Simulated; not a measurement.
## Al3Ni2: enthalpy against pressure

Al3Ni2, P-3m1, a = 4.003 Å, c = 4.859 Å. The program: PBEsol, PAW, 420 eV, Γ-centred 12×12×8 mesh on 5 atoms, Gaussian smearing 0.10 eV; no spin polarisation. Cell and atoms are relaxed at each pressure, and no other structure is tried, so the rows at high pressure may lie past a change of phase. y is the enthalpy over the state at zero pressure; there V0 = 13.488 Å³/atom. The pressures are the targets, met within 0.01 GPa.

| P (GPa) | y (eV/atom) |
| --- | --- |
| -3.0 | -0.2553 |
| 0.0 | 0.0000 |
| 3.0 | 0.2500 |
| 8.0 | 0.6562 |
| 15.0 | ? |
| 30.0 | 2.3250 |
| 60.0 | 4.3869 |

Task: Fit y = c1 P + c2 P² + c3 P³ to the other rows, say what c1 and c2 mean, and predict the missing value.

Result: Least squares on the rows shown. y = 0.084061 P − 0.00025516 P² + 1.2121×10⁻⁶ P³. Since dH/dP = V, c1 is V0: 0.084061 eV/GPa × 160.2 = 13.467 Å³ against 13.488; c2 = −V0/(2B0) gives B0 = 165 GPa, where a Birch–Murnaghan fit to the volumes of the same runs (not shown) gives 142 GPa: a cubic over this range folds the higher terms into c2. At P = 15.0 the fit asked for gives 1.2076 eV/atom. The run gave 1.2060 eV/atom, so the fit is 0.0016 eV/atom too high, 0.034 % of the span of the series, against an rms of 0.0004 eV/atom on the fitted rows. With a term in P⁴ added, a fit to the same known rows predicts 1.2057 eV/atom, so most of the miss is curvature that the known rows already hold.

Time and hardware: 7 of the runs behind this (inputs of 5 atoms) took 46 to 63 s of wall time each (median 50 s), on one thread of Arm Neoverse V2. For example: PBEsol cell relaxation, 57 s. Launch command: `dft run input.yaml --threads 1 --pin off --max-ram 2560MiB --backend cpu --events-out ev --progress --plain --runs-dir out`. The hosts were shared, so the times are rough. The program was a development build.
